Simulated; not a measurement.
## Response of AgBr to small distortions

```
CELL_PARAMETERS angstrom
0.00000 2.89217 2.89217
2.89217 0.00000 2.89217
2.89217 2.89217 0.00000
ATOMIC_POSITIONS crystal
Ag 0.00000 0.00000 0.00000
Br 0.50000 0.50000 0.50000
```

Atoms are numbered in the order listed.

Structure from Materials Project entry mp-23231 (possibly hypothetical), not relaxed further.

Computed with DFT, r2SCAN, all-electron PAW with datasets made for the crystal, scalar-relativistic.

The runs use a Γ-centred 7×7×7 k mesh, Fermi–Dirac smearing of 0.02 eV, cutoff 240 eV (chosen by the program for this cell), no spin polarisation.

The unchanged cell is at 0.03 GPa, so energy changes include a term −P ΔV where the volume moves.

Semilocal functionals give too small gaps.

x, y and z are the Cartesian axes of the cell as listed; fractional coordinates follow a strain, and an engineering shear is twice the off-diagonal strain component.

Vzz stands for the principal value of largest size of the field-gradient tensor, whatever its axis.

Spin–orbit coupling is left out, which moves gradients at and beside heavy atoms by some per cent and at worst by a factor of two.

With z strained by -1 % at fixed volume: energy change under 1 meV/atom; stress change (xx, yy, zz, yz, xz, xy) -0.14, -0.14, 0.34, 0.00, 0.00, 0.00 GPa, compression positive; Vzz in 10²¹ V/m²: Ag1 0 → -0.83 (η = 0.00), Br2 0 → 1.40 (η = 0.00); gap on the k mesh 1.37 → 1.32 eV.

With equal xy, yz and zx engineering shear strains of +4 %: energy change +3 meV/atom; stress change (xx, yy, zz, yz, xz, xy) -0.01, -0.01, -0.01, -0.32, -0.32, -0.32 GPa, compression positive; Vzz in 10²¹ V/m²: Ag1 0 → -0.96 (η = 0.00), Br2 0 → 3.89 (η = 0.00); gap on the k mesh 1.37 → 1.33 eV.

Problem. With this change (atom 1 (Ag) moved by (0.0000, 0.0000, 0.1200) Å), what becomes of the energy and stress and forces and field gradients and gap?

Solution. Energy change +4 meV/atom; stress change (xx, yy, zz, yz, xz, xy) -0.01, -0.01, 0.63, 0.00, 0.00, 0.00 GPa, compression positive; change of the force on Ag1 (0.000, 0.000, -0.152) eV/Å; Vzz in 10²¹ V/m²: Ag1 0 → -0.45 (η = 0.00), Br2 0 → 0.31 (η = 0.00); gap on the k mesh 1.37 → 1.38 eV.

Problem. What force constant does this one finite step give for Ag1 along its displacement (all its periodic images move with it)?

Solution. k = −ΔF·u/|u|² = 1.27 eV/Å², so the force pulls the atom back.

Run times: 4 timed runs behind this (inputs of 2 atoms) took 13 to 24 s of wall time each, on one thread of Arm Neoverse N1 (where recorded). Launch command of the longest: `dft run input.yaml --threads 1 --pin off --max-ram 2048MiB --backend cpu --events-out ev --progress --plain --runs-dir out`. Some hosts were shared, and the program was a development build.
